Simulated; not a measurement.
# MnAs (P6_3/mmc): relaxation of cell and atoms with LDA

Aim: the relaxation of cell and atoms of MnAs with LDA.

Program: an electronic-structure code. These are calculated values, not measurements. Logs are shortened: lines on timing, memory, paths and dates and some standing lists are left out, and cuts for length are marked.

### Step 1. The structure

The structure is hexagonal, space group P6_3/mmc (No. 194). Conventional cell: a = 3.710 Å, b = 3.710 Å, c = 5.691 Å, α = 90.00°, β = 90.00°, γ = 120.00°. As (site symmetry -6m2) is surrounded by 6 Mn at 2.57 Å. Mn (site symmetry -3m) is surrounded by 6 As at 2.57 Å and 2 Mn at 2.85 Å.

### Step 2. Relaxation of cell and atoms, LDA, collinear spin, ferromagnetic start

The input, input.yaml:

```yaml
crystal:
  lattice:
    - [3.71, 0.0, 0.0]
    - [-1.855, 3.212954248, 0.0]
    - [0.0, 0.0, 5.691]
  atoms:
    - { symbol: As, position: [0.6666666667, 0.3333333333, 0.75] }
    - { symbol: As, position: [0.3333333333, 0.6666666667, 0.25] }
    - { symbol: Mn, position: [0.0, 0.0, 0.5], spin: 4.0 }
    - { symbol: Mn, position: [0.0, 0.0, 0.0], spin: 4.0 }
hamiltonian:
  xc: lda
  pseudopotentials: { kind: paw }
magnetization:
  spin_polarized: true
kpoints:
  mp_grid: { grid: [8, 8, 5] }
scf:
  occupations: { method: fermi_dirac, width: 0.05 }
output:
  forces: true
  stress: true
relax:
  f_tol: 0.01
  max_steps: 40
  cell: { stress_tol: 0.05 }
```

Potentials or basis: built-in PAW.

Run with:

```
$ dft run input.yaml --threads 2 --pin off --max-ram 5632MiB --backend cpu --events-out ev --progress --plain --runs-dir out
```

The program printed:

```text
Warning: RAYON_NUM_THREADS=2 ignored (pool sized by the plan → 2); use --threads N
Engine: dft, x86_64-unknown-linux-gnu
Pseudopotentials: kind: paw
Pseudopotential: As, paw, valence charge 15, recommended cutoff 420 eV (normal), As.paw
Pseudopotential: Mn, paw, valence charge 15, recommended cutoff 420 eV (normal), Mn.paw
Functional definition: SPW92
  exchange = slater_x
  correlation = pw_c
Crystal: 4 atoms, lattice volume = 67.837 Å³
Basis set: ecut = 420 eV, 1339 PW (Γ)
Bands: 41, of which v1, the nominal top of the filled ones, is band 30 counted from 1 (29 counted from 0)
Symmetry: 24 space group operations
Space group: P63/mmc (ITA 194), of the structure as read, at distance tolerance 4.1e-5 Å
Magnetic group: BNS 194.263 (UNI 1493), of the structure as read, at distance tolerance 4.1e-5 Å
k-points: 30 of 320
Non-local potential: As, projectors of the file, l = 0: 2, l = 1: 2, l = 2: 3, l = 3: 1
Non-local potential: Mn, projectors of the file, l = 0: 3, l = 1: 2, l = 2: 3, l = 3: 1
PAW form: soft (Blöchl's): semilocal exchange-correlation on the pseudo side does not see the compensation charge
PAW frozen core: As, regenerated for the run's functional, and the local potential with it (the file was generated under x = pbe(κ = 0.804, μ = 0.2195149727645171), c = pbe(β = 0.06672455060314922))
PAW frozen core: Mn, regenerated for the run's functional, and the local potential with it (the file was generated under x = pbe(κ = 0.804, μ = 0.2195149727645171), c = pbe(β = 0.06672455060314922))
PAW one-centre angular grid: As, 590 points (default); XC on 64 Gauss nodes
PAW one-centre angular grid: Mn, 590 points (default); XC on 64 Gauss nodes
Initial density: superposition of atomic densities (chi_scale 0.1, normalization cell)
Starting moments: Σ|m| = 8 μB on 2 of 4 sites
Initial wavefunctions: pseudopotential atomic-orbital guess
Functional: x = slater, c = lda
iter 1 solved again at ethr=1.05e-3 eV; its pass at ethr=3.10e-3 eV (dr2=6.31e-1 eV) is discarded
SCF iter   1: F=—  HF=-17228.924414 eV  |F-HF|=—  |Δ(HF+E_count)|=         —  Δρ=2.56e-2 (↑2.56e-2 ↓1.82e-2)  dr2=6.35e-1  dr2_m=1.49e-1  M=7.019 μB ∫|m|=7.543 μB  β_m=0.30  ethr=1.05e-3  ⟨swp⟩=1.4  Hψ=11145  notcnv=0
Mixer restart at iter 1: flushing history
preconditioner: auto → Kerker (q_TF=auto, 2.673 Å⁻¹)  [metal: Δε(μ)=0.007 eV  Ē_g=8.505 eV  σ=0.050 eV  W_gap=0.04  n_scr=22 (ndim 8)  ℏωp=22.1 eV  f_vac=0.000  D(μ)=2.15/eV (n_scr^D=22)]
spin=Collinear: Kerker preconditioning applied to the charge; magnetization (m = ρ↑ − ρ↓) channel mixes plain (no charge-response kernel on spin).
SCF iter   2: F=—  HF=-17228.926774 eV  |F-HF|=—  |Δ(HF+E_count)|=   2.36e-3  Δρ=1.57e-2 (↑1.27e-2 ↓1.57e-2)  dr2=2.24e-1  dr2_m=7.53e-2  M=6.925 μB ∫|m|=7.490 μB  β_m=0.44  ethr=1.05e-3  ⟨swp⟩=2.0  Hψ=3151  notcnv=0
SCF iter   3: F=—  HF=-17229.469650 eV  |F-HF|=—  |Δ(HF+E_count)|=         —  Δρ=3.32e-2 (↑2.03e-2 ↓3.32e-2)  dr2=3.79e-1  dr2_m=4.12e-1  M=6.181 μB ∫|m|=6.796 μB  β_m=0.44  ethr=3.73e-4  ⟨swp⟩=2.0  Hψ=3227  notcnv=0  defer=34
Mixer restart at iter 3: flushing history
SCF iter   4: F=—  HF=-17229.842990 eV  |F-HF|=—  |Δ(HF+E_count)|=   3.73e-1  Δρ=2.31e-2 (↑1.55e-2 ↓2.31e-2)  dr2=2.24e-1  dr2_m=2.13e-1  M=6.061 μB ∫|m|=6.683 μB  β_m=0.67  ethr=3.73e-4  ⟨swp⟩=2.1  Hψ=3433  notcnv=0  defer=47
SCF iter   5: F=—  HF=-17229.997211 eV  |F-HF|=—  |Δ(HF+E_count)|=   1.54e-1  Δρ=3.18e-3 (↑2.67e-3 ↓3.18e-3)  dr2=4.42e-2  dr2_m=1.72e-4  M=5.825 μB ∫|m|=6.474 μB  β_m=0.68  ethr=3.73e-4  ⟨swp⟩=2.5  Hψ=3852  notcnv=0  defer=146
SCF iter   6: F=—  HF=-17229.978092 eV  |F-HF|=—  |Δ(HF+E_count)|=   1.91e-2  Δρ=3.47e-3 (↑3.47e-3 ↓2.50e-3)  dr2=1.27e-2  dr2_m=3.43e-4  M=5.792 μB ∫|m|=6.428 μB  β_m=0.69  ethr=7.37e-5  ⟨swp⟩=2.7  Hψ=4449  notcnv=0  defer=163
SCF iter   7: F=—  HF=-17229.989865 eV  |F-HF|=—  |Δ(HF+E_count)|=   1.18e-2  Δρ=2.66e-3 (↑1.46e-3 ↓2.66e-3)  dr2=7.95e-3  dr2_m=4.27e-4  M=5.838 μB ∫|m|=6.468 μB  β_m=0.84  ethr=2.11e-5  ⟨swp⟩=2.0  Hψ=3355  notcnv=0  defer=163
SCF iter   8: F=—  HF=-17229.994245 eV  |F-HF|=—  |Δ(HF+E_count)|=   4.38e-3  Δρ=4.50e-4 (↑4.50e-4 ↓4.16e-4)  dr2=5.33e-4  dr2_m=4.70e-5  M=5.890 μB ∫|m|=6.519 μB  β_m=0.92  ethr=1.32e-5  ⟨swp⟩=2.5  Hψ=4600  notcnv=0  defer=163
SCF iter   9: F=—  HF=-17229.994232 eV  |F-HF|=—  |Δ(HF+E_count)|=   1.25e-5  Δρ=6.02e-4 (↑6.02e-4 ↓2.92e-4)  dr2=5.17e-4  dr2_m=1.74e-5  M=5.900 μB ∫|m|=6.530 μB  β_m=0.92  ethr=8.89e-7  ⟨swp⟩=2.0  Hψ=4142  notcnv=0  defer=163
SCF iter  10: F=—  HF=-17229.994090 eV  |F-HF|=—  |Δ(HF+E_count)|=   1.42e-4  Δρ=5.38e-5 (↑4.43e-5 ↓5.38e-5)  dr2=8.67e-6  dr2_m=1.68e-7  M=5.895 μB ∫|m|=6.524 μB  β_m=0.96  ethr=8.62e-7  ⟨swp⟩=2.2  Hψ=3772  notcnv=0  defer=163
[... 93 lines left out ...]
SCF iter   5: F=—  HF=-17230.678206 eV  |F-HF|=—  |Δ(HF+E_count)|=   1.53e-6  Δρ=1.63e-5 (↑7.12e-6 ↓1.63e-5)  dr2=1.68e-7  dr2_m=4.99e-8  M=3.961 μB ∫|m|=4.330 μB  β_m=0.75  ethr=5.29e-10  ⟨swp⟩=2.0  Hψ=3150  notcnv=0
SCF iter   6: F=—  HF=-17230.678208 eV  |F-HF|=—  |Δ(HF+E_count)|=   1.61e-6  Δρ=1.34e-5 (↑1.34e-5 ↓1.04e-5)  dr2=2.60e-8  dr2_m=6.57e-8  M=3.962 μB ∫|m|=4.331 μB  β_m=0.86  ethr=2.80e-10  ⟨swp⟩=2.0  Hψ=4328  notcnv=0
SCF iter   7: F=—  HF=-17230.678208 eV  |F-HF|=—  |Δ(HF+E_count)|=   3.52e-7  Δρ=3.50e-6 (↑3.50e-6 ↓2.13e-6)  dr2=1.70e-8  dr2_m=2.86e-10  M=3.962 μB ∫|m|=4.332 μB  β_m=0.81  ethr=4.33e-11  ⟨swp⟩=3.0  Hψ=4792  notcnv=0
SCF iter   8: F=—  HF=-17230.678208 eV  |F-HF|=—  |Δ(HF+E_count)|=   1.54e-8  Δρ=4.34e-7 (↑4.34e-7 ↓2.96e-7)  dr2=2.69e-10  dr2_m=4.75e-12  M=3.962 μB ∫|m|=4.332 μB  β_m=0.81  ethr=2.83e-11  ⟨swp⟩=2.1  Hψ=4116  notcnv=0
SCF iter   9: F=—  HF=-17230.678208 eV  |F-HF|=—  |Δ(HF+E_count)|=  7.17e-10  Δρ=1.37e-7 (↑8.59e-8 ↓1.37e-7)  dr2=2.71e-11  dr2_m=5.99e-13  M=3.962 μB ∫|m|=4.332 μB  β_m=0.77  ethr=1.00e-12  ⟨swp⟩=2.0  Hψ=3352  notcnv=0
SCF iter  10: F=-17230.678208 eV  HF=-17230.678208 eV  |F-HF|=0.00e0  |Δ(HF+E_count)|=  4.00e-11  Δρ=3.60e-8 (↑2.57e-8 ↓3.60e-8)  dr2=2.08e-12  dr2_m=2.47e-14  M=3.962 μB ∫|m|=4.332 μB  ethr=1.00e-12  ⟨swp⟩=3.0  Hψ=8851  notcnv=0
SCF 7 converged in 10 iterations: F = -17230.678208 eV  dr2 = 2.08e-12
relax step   7: F+E_penalty+E_count = -17230.67820804 eV  Δ(F+E_penalty+E_count) = +2.247e-3 eV  max|allowed force component| = 1.793e-17 eV/Å  Δτ_max = 0.0000 Å  P = -0.025 GPa  Ω = 55.767 Å³  stress off target by 2.61e-2 GPa  SCF on the basis re-selected at this cell (its energy is not comparable with the rows above)  (10 SCF iters)
basis re-selected at this cell: Δ(F+E_penalty+E_count) = +2.247e-3 eV, ΔP = -0.020 GPa vs the last step (what re-selecting the basis moved, of the pressure what is left beyond the Pulay correction that the steps carried, after the strain that the cell walked since its last selection, with what the two solves' SCF thresholds leave and, on support functions, any second-order correction that the steps lacked; it is no measure of the basis error at this ecutwfc). The dense FFT grid was sized anew with the basis: this SCF ran on 24×24×36 points, the steps before it on 25×25×40, so part of this shift can come from that change (see relax.cell in the input reference). This SCF's stress stands 2.61e-2 GPa from its target on what of the cell is left free (relax.cell.stress_tol is 5.00e-2 GPa) and its largest allowed force component is 1.79e-17 eV/Å (relax.f_tol is 1.00e-2 eV/Å): within both
an SCF from antiferromagnetic starting moments (0.00, 0.00, -4.00, 4.00 Bohr magnetons, atom by atom) was not made, so that it is not known whether that order lies lower: the deck asks for what bars it, or types moments that do (magnetization.spin_polarized, in the input reference, names some of the keys), or the run goes by scf.lower_state_search: light, the default, which as a rule tries one only behind a close that has lost an order of both signs, or on which an open d or half-filled 4f shell of a PAW file has lost a moment that was set nearer to Hund's than to what is left; or, under a Hubbard U, one that names an f shell that the input leaves bare beside given moments, or a larger moment for a shell of low spin that is given one. standard, with a start from the atoms, tries one behind each close (in a relaxation, ahead of its steps or at their end). To set out from that order, type those moments (crystal.atoms[].spin; where shells were raised to Hund's moment, beside crystal.symmetry.detect: false) under scf.lower_state_search: light. The bands of the close that named these starting moments, or of the one ahead of a search that led to it (under cold or Methfessel-Paxton smearing those of the Gaussian ahead of it) read a cost of +8.70 meV for the turn to them, carried on from a small turn (+8.70 by the pairs of d shells alone)
SCF converged after 10 iterations
Magnetization: 3.9620 μB (31.9810 up, 28.0190 down)
Absolute magnetization: 4.3268 μB (∫|ρ↑−ρ↓|, with the PAW one-centre terms)
Spin contamination: 0.0752 ħ² per cell (⟨S²⟩ above its minimum at these occupations)
Per-site moments (μB) at R_I (Å): [(-0.05593288963867622, 0.9944738362346383), (-0.055932889638676736, 0.994473836234638), (1.9337561673650245, 0.9944738362346383), (1.9337561673650239, 0.994473836234638)]
Free energy (F): -17230.678208 eV
Harris-Foulkes:  -17230.678208 eV  (|F-HF|=0.00e0)
Internal energy: -17230.648483 eV  (E = F + TS)
E sigma→0 (E₀):  -17230.663345 eV
Entropy (-TS):   -0.029725 eV (-7.431 meV/atom)
Fermi energy:    16.387639 eV
--- Per-component energies (eV) ---
  E_band       = -730.638252
  E_kinetic    = 832.979186
  E_local      = -6416.841572  (includes V_loc(G=0)·N_el)
  E_nonlocal   = -834.601793
  E_hartree    = 3148.711477
  E_xc         = -389.480676
  E_vxc        = -457.383590  (∫ρ·V_xc dr)
  E_paw        = -5997.261848  (= ΣΔE_a)
  E_vpaw       = -152.213342  (= ΣTr[D̂ρ^β])
  E_aug_tail   = -0.000001  (compensation charges beyond the density's cutoff)
  E_ewald      = -7579.071622
  E_core_change = 4.918366  (= ΣΔE_core)
  E_smearing   = -0.029725  (= −TS)
  E_closure    = -0.000000  (closes the sum)
  Σ components = -17230.678208   (vs F -17230.678208, Δ=0.00e0)
--- Forces (eV/Å), atoms counted from 1 ---
  atom   1  As     0.00000000     0.00000000     0.00000000
  atom   2  As    -0.00000000     0.00000000    -0.00000000
  atom   3  Mn     0.00000000    -0.00000000    -0.00000000
  atom   4  Mn     0.00000000    -0.00000000     0.00000000
  max |Σ_I F_I| component: 2.31e-18 eV/Å
--- Stress (GPa, compression-positive) ---
       -0.026079       0.000000       0.000000
        0.000000      -0.026079      -0.000000
        0.000000      -0.000000      -0.023403
  P = ⅓ Tr σ = -0.0252 GPa (-0.252 kbar)
--- Relaxed structure (6 steps of the walk, 6 accepted, 1 SCFs on fresh bases) ---
  F+E_penalty+E_count = -17230.67820804 eV   max|allowed force component| = 1.793e-17 eV/Å   (the final SCF, on the basis selected at the relaxed cell)
  cell:  # Å, volume = 55.7669 Å³
    - [3.5049300355969524, 2.0468789070786666e-32, -2.306753689860409e-33]
    - [-1.7524650177984762, 3.0353584493140575, -7.977953631122752e-18]
    - [-2.8330180303121023e-33, -1.4131086411422524e-17, 5.241880520909487]
  atoms:
    - { symbol: As, position: [0.6666666666666666, 0.3333333333333333, 0.75] }
    - { symbol: As, position: [0.3333333333333333, 0.6666666666666667, 0.25] }
    - { symbol: Mn, position: [-1.925929944387236e-34, -3.851859888774472e-34, 0.5] }
    - { symbol: Mn, position: [-1.1636185932561462e-34, 2.125066484069458e-34, 3.4425535958012163e-37] }
```

It took 20 s on 2 threads of Intel Xeon 6975P-C (Granite Rapids), shared host; peak memory 0.5 GiB.

Results:

```
Free energy                            : -17230.6782 eV
Relaxed volume                         : 13.94 Å³/atom
Relaxed cell                           : a = 3.505 Å, b = 3.505 Å, c = 5.242 Å, α = 90.00°, β = 90.00°, γ = 120.00°
Space group after relaxing (to 0.05 Å) : P6_3/mmc (No. 194)
Energy gained by relaxing              : 171.0 meV/atom
Ionic steps                            : 7
Pressure after relaxing                : 0.0 GPa
Net moment                             : 3.96 μB per cell
Absolute moment                        : 4.33 μB per cell
Site moments                           : As -0.06; Mn +1.93 μB
```

The path:
```
step  energy change (eV)  largest force (eV/Å)  volume (Å³)
   1              0.0000                0.0000        67.84
   2             -0.5425                0.0000        60.55
   3             -0.6261                0.0000        53.04
   4             -0.6843                0.0000        56.24
   5             -0.6864                0.0000        55.72
   6             -0.6864                0.0000        55.77
   7             -0.6841                0.0000        55.77
```

Final structure:
```xyz
4
Lattice="3.5049 0.0000 0.0000 -1.7525 3.0354 0.0000 0.0000 0.0000 5.2419" Properties=species:S:1:pos:R:3 pbc="T T T"
As    1.7525    1.0118    3.9314
As    0.0000    2.0236    1.3105
Mn    0.0000    0.0000    2.6209
Mn    0.0000    0.0000    0.0000
```

Caveat: the volume moved by over 15 %; the plane-wave basis is chosen anew once the cell has moved, so the energies of steps on either side of that aren't comparable; the volume moved by -18 % from the deposited cell, more than functionals usually miss; only a ferromagnetic start was run, and an antiferromagnetic order may lie lower in energy; the PAW data sets come from PBE, with cores solved anew for the run's functional, which leaves a small shift of forces and pressure.
